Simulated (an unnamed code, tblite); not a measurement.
ZnCdSeS: GFN1-xTB, run from Python

These are simulated results from tblite 0.8.0, not measurements. The cell began as a database structure and was relaxed with r2SCAN in plane waves (unnamed code). It may be hypothetical. All runs are without spin polarisation.

The symmetry is P3m1 (No. 156, trigonal); a = 4.043 Å, c = 6.773 Å in the conventional setting, 23.97 Å³ an atom. Zn has 3 S at 2.43 Å and 1 Se at 2.45 Å; Cd has 1 S at 2.53 Å and 3 Se at 2.59 Å; Se has 1 Zn at 2.45 Å and 3 Cd at 2.59 Å; S has 3 Zn at 2.43 Å and 1 Cd at 2.53 Å.

tblite solves periodic systems at the zone centre alone, so the script builds a cluster of 3×3×2 conventional cells (72 atoms), which folds in a coarse mesh of k points.

Input script:

```python
import json
from ase import Atoms
from ase.build import make_supercell
from ase.units import Bohr, GPa, Hartree
from tblite.interface import Calculator

atoms = Atoms(['Zn', 'Cd', 'Se', 'S'],
              cell=[[4.042933, -0.0, -0.0], [-2.021466, 3.501283, 0.0], [-0.0, -0.0, 6.773041]],
              scaled_positions=[[0.333333, 0.666667, 0.990458], [0.0, -0.0, 0.518279], [0.333333, 0.666667, 0.351459], [0.0, -0.0, 0.891804]],
              pbc=True)
cluster = make_supercell(atoms, [[3, 0, 0], [0, 3, 0], [0, 0, 2]])
calc = Calculator('GFN1-xTB', cluster.numbers, cluster.positions / Bohr, lattice=cluster.cell[:] / Bohr, periodic=cluster.pbc)
calc.set('temperature', 0.02 / Hartree)
calc.set('max-iter', 150)
res = calc.singlepoint()
levels = res.get('orbital-energies') * Hartree
nv = round(res.get('orbital-occupations').sum() / 2)
cells = len(cluster) // len(atoms)
out = {'energy_per_cell': res.get('energy') * Hartree / cells, 'homo': levels[nv - 1], 'lumo': levels[nv],
       'stress': (-res.get('virial') * Hartree / cluster.get_volume() / GPa).tolist(), 'charges': res.get('charges')[:len(atoms)].tolist(), 'electrons': 2 * nv / cells}
json.dump(out, open('results.json', 'w'))
for key, value in out.items():
    print(key, value)
```

Command: `python run.py`.

Output:

```
------------------------------------------------------------
  cycle        total energy    energy error   density error
------------------------------------------------------------
      1     -156.2684718343  -1.5589830E+02   6.2332239E-01
      2     -155.1919914442   1.0764804E+00   3.8138174E-01
      3     -156.5591567965  -1.3671654E+00   3.5463478E-01
      4     -159.1792148606  -2.6200581E+00   1.1068397E-01
      5     -159.4962827566  -3.1706790E-01   3.9155187E-02
      6     -159.3308574699   1.6542529E-01   6.3094385E-02
      7     -159.4476424981  -1.1678503E-01   4.4319489E-02
      8     -159.5486411685  -1.0099867E-01   9.0109252E-03
      9     -159.5100171436   3.8624025E-02   2.6306840E-02
     10     -159.5144333854  -4.4162418E-03   2.5262889E-02
     11     -159.5474307502  -3.2997365E-02   9.6167406E-03
     12     -159.5529935232  -5.5627730E-03   1.6897433E-03
     13     -159.5531537979  -1.6027471E-04   4.5652442E-04
     14     -159.5531565163  -2.7183497E-06   3.9784441E-04
     15     -159.5531633997  -6.8834584E-06   2.0709189E-04
     16     -159.5531655805  -2.1807568E-06   8.2664705E-05
     17     -159.5531658610  -2.8047842E-07   4.6443636E-05
     18     -159.5531659816  -1.2067184E-07   1.0861496E-05
------------------------------------------------------------

energy_per_cell -241.20348838533897
homo -10.49130610577505
lumo -10.491305335446286
stress [[4.299838457830548, -3.436449537510454e-05, -5.068302864545571e-06], [-3.4364495375241185e-05, 4.299805389835165, 1.7955579232807538e-07], [-5.0683028645571245e-06, 1.7955579228498409e-07, 3.9737766122872884]]
charges [0.2792271064159334, 0.09454297041850401, -0.08945405425978417, -0.28424374329156615]
electrons 16.0
```

The cycle table is in hartree for the whole cluster, and the lines after it are in eV (the energy for one cell). The printed stress is in GPa and positive in compression, and the pressure is its mean diagonal.

GFN1-xTB gives no gap at the points read. On the same cell, plane-wave PBE (unnamed code, 12×12×4 k points and the special points) gives a gap of 0.66 eV and r2SCAN a gap of 1.15 eV; on shared hosts these took about 23 and 65 core-seconds on the 4-atom cell. Semilocal gaps usually lie below measured ones. This method closes a gap that PBE finds, a failure in kind.

The same script was run on cells scaled at fixed shape and fractional coordinates:

| volume (Å³/atom) | energy (meV/atom) | pressure (GPa, positive in compression) | gap (eV) |
| --- | --- | --- | --- |
| 21.09 | 155.6 | 14.24 | 0.00 |
| 22.53 | 55.5 | 8.40 | 0.00 |
| 23.97 | 0.0 | 4.19 | 0.00 |
| 25.41 | -23.0 | 1.08 | 0.00 |
| 26.85 | -21.7 | -1.25 | 0.00 |

A Birch-Murnaghan fit puts the minimum at 26.03 Å³/atom, 8.6 % above the given cell, with a bulk modulus of 42.4 GPa at fixed shape.

xTB was fitted mostly to molecules, and a small cluster samples few k points, so gaps, pressures and kinks along a curve can be far from a solid's.

The runs are scalar-relativistic, without spin-orbit coupling.
